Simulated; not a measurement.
Crystal: ZrSeS.

```xyz
3
Lattice="3.7500 0.0000 0.0000 -1.8750 3.2476 0.0000 0.0000 0.0000 6.2348" Properties=species:S:1:pos:R:3 pbc="T T T"
Zr    0.0000    0.0000    0.0780
Se    1.8750    1.0825    4.6972
S     0.0000    2.1651    1.4596
```

The cell comes from a database or a generator and needn't be the stable form of this composition.

Base run:

| Item | Value |
| --- | --- |
| Program | unnamed code |
| Functional | PBEsol |
| Potentials or basis | all-electron LAPW, non-relativistic |
| Cutoff | 213 eV |
| Density cutoff | 851 eV |
| Basis error allowed | 0.002 eV/atom |
| k mesh | 8 × 8 × 5 |
| Occupations | fermi-dirac, width 0.05 eV |
| Spin | no spin polarisation |

Its results: band gap on the k mesh 0.57 eV, indirect (least direct gap 1.08 eV); pressure -2.0 GPa; largest force 0.154 eV/Å.

Q: After a change of settings the same cell gave: band gap on the k mesh 0.65 eV, indirect (least direct gap 1.22 eV); pressure -2.4 GPa; largest force 0.176 eV/Å. Which change was it?
A. potentials or basis from all-electron LAPW, non-relativistic to all-electron LAPW, inner shells corrected to Dirac's equation
B. functional from PBEsol to LDA; potentials or basis from all-electron LAPW, non-relativistic to all-electron LAPW, scalar-relativistic
C. potentials or basis from all-electron LAPW, non-relativistic to all-electron LAPW, scalar-relativistic; hubbard terms from none to Zr d U = 8 eV

A: A.

Caveats: this functional lacks dispersion, which binds the layers, so the pressure and a relaxed spacing across them are unreliable; relativity is left out, which matters for the heavier elements (some runs).

Not every run made on this cell is shown here.

Run times: 11 timed runs behind this (inputs of 3 atoms) needed 15 to 46 s of wall time each (median 20 s), on 2 threads of various AMD EPYC, Arm Neoverse and Intel Xeon processors. Of these: LDA band structure, 15 s; PBEsol band structure (4 runs), 16 to 19 s each; PBEsol single point, 20 s. The times give a sense of scale, and aren't a controlled comparison. The hosts were shared, and the program was a development build.
